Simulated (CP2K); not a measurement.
InTe:

```
Te In
1.0
     4.35578    0.00000    0.00000
     2.17789    3.77221    0.00000
     2.17789    1.25740    3.55648
Te In
1 1
Direct
  0.50000 0.50000 0.50000
  0.00000 0.00000 0.00000
```

Base run:

- Program: CP2K 2026.2
- Functional: MS2
- Potentials or basis: POTENTIAL_UZH Te GTH-PBE-q6, In GTH-PBE-q13; TZVP-MOLOPT-PBE-GTH basis
- Density cutoff: 9184 eV
- k mesh: 8 × 8 × 8
- Occupations: fermi-dirac, width 0.05 eV
- Spin: no spin polarisation

Its results: band gap on the k mesh none (metal or under the smearing width); pressure 2.2 GPa.

The run is repeated on the same cell with these changes: functional from MS2 to RPBE. What comes out?

Band gap on the k mesh none (metal or under the smearing width); pressure 4.6 GPa.

Caveats: the potentials were made for another functional, which shifts forces and pressure; the basis of atomic orbitals isn't converged, which shifts pressures, moduli and gaps.

Time and hardware: of two timed runs behind this (inputs of 2 atoms), the shorter needed 43 s of wall time and the longer 98 s, on one thread of Arm Neoverse V2. Launch command: `OMP_NUM_THREADS=1 cp2k.psmp -i inte_charges.inp -o inte_charges.out`. The hosts were shared with other jobs.
